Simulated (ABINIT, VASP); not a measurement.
This is a calculation of KPdN for VASP 6.6.1. The cell comes from a database or a generator and needn't be the stable form of this composition.

Contents of INCAR:

```
ALGO = Normal ; EDIFF = 1E-7
ENCUT = 520 ; GGA = PE
ISIF = 2 ; ISMEAR = -1
LASPH = T ; LCHARG = F
LREAL = F ; LWAVE = F
NBANDS = 33 ; NELM = 60
PREC = Accurate ; SIGMA = 0.05
```

Contents of KPOINTS:

```
k-points
0
Gamma
  7 3 7
```

Contents of POSCAR:

```
KPdN
1.0
    3.7630146902      0.0000000000      0.0000000000
    0.0000000000      9.0922024902      0.0000000000
   -0.0067437500      0.0000000000      3.7754295854
Pd K N
2 2 2
Direct
    0.5000000000      0.5000000000      0.5000000000
    0.5000000000      0.0000000000      0.5000000000
    0.0000000000      0.7497735000      0.0000000000
    0.0000000000      0.2502265000      0.0000000000
    0.0000000000      0.5000000000      0.5000000000
    0.5000000000      0.0000000000      0.0000000000
```

Potentials or basis: VASP PAW PBE potentials, release 64 (Pd, K_sv, N).

Command:

```console
$ cat potpaw_PBE.64/Pd/POTCAR potpaw_PBE.64/K_sv/POTCAR potpaw_PBE.64/N/POTCAR > POTCAR
$ mpirun -np 1 vasp_std > vasp.out
```

Problem. What does the same run look like in ABINIT 10.8.3 (patched build)? Potentials or basis there: JTH PAW PBE v2.0, cutoff 707 eV.

Solution. As run (cutoffs and basis follow the program's own potentials, and thresholds, step limits or extra output files can differ):

run.abi

```
pp_dirpath "./"
pseudos "Pd.GGA_PBE-JTH.xml, K.GGA_PBE-JTH.xml, N.GGA_PBE-JTH.xml"

acell 3.7630146902 9.0922024902 3.7754356083 Angstrom
rprim
     1.0000000000     0.0000000000     0.0000000000
     0.0000000000     1.0000000000     0.0000000000
    -0.0017862177     0.0000000000     0.9999984047
ntypat 3
znucl 46 19 7
natom 6
typat 1 1 2 2 3 3
xcart
     3.5491616634     8.5908862881     3.5672639596
     3.5491616634     0.0000000000     3.5672639596
     0.0000000000    12.8824377606     0.0000000000
     0.0000000000     4.2993348155     0.0000000000
    -0.0063719203     8.5908862881     3.5672639596
     3.5555335837     0.0000000000     0.0000000000
chkprim 0
chksymtnons 0
tolsym 1.0e-6

ecut 26.0
pawecutdg 48.0
pawxcdev 0

kptopt 1
ngkpt 7 3 7
nshiftk 1
shiftk 0.0 0.0 0.0

ixc 11

nband 39
occopt 3
tsmear 0.05 eV

nstep 100
tolvrs 1.0e-9

iomode 3
prtwf 0
prtden 0
prteig 0
prtebands 0
enunit 1
```

Potentials or basis: JTH PAW PBE v2.0.

Launch:

```bash
$ abinit run.abi > log 2>&1
```

Both were run:

|  | VASP | ABINIT |
| --- | --- | --- |
| Pressure | -1.1 GPa | -1.3 GPa |

The potentials hold 48 and 64 valence electrons a cell.

Pressure is positive in compression.

Wall times: PBE single point in ABINIT, 17 min on one thread of Arm Neoverse V2. The hosts were shared with other jobs, which can slow a run.
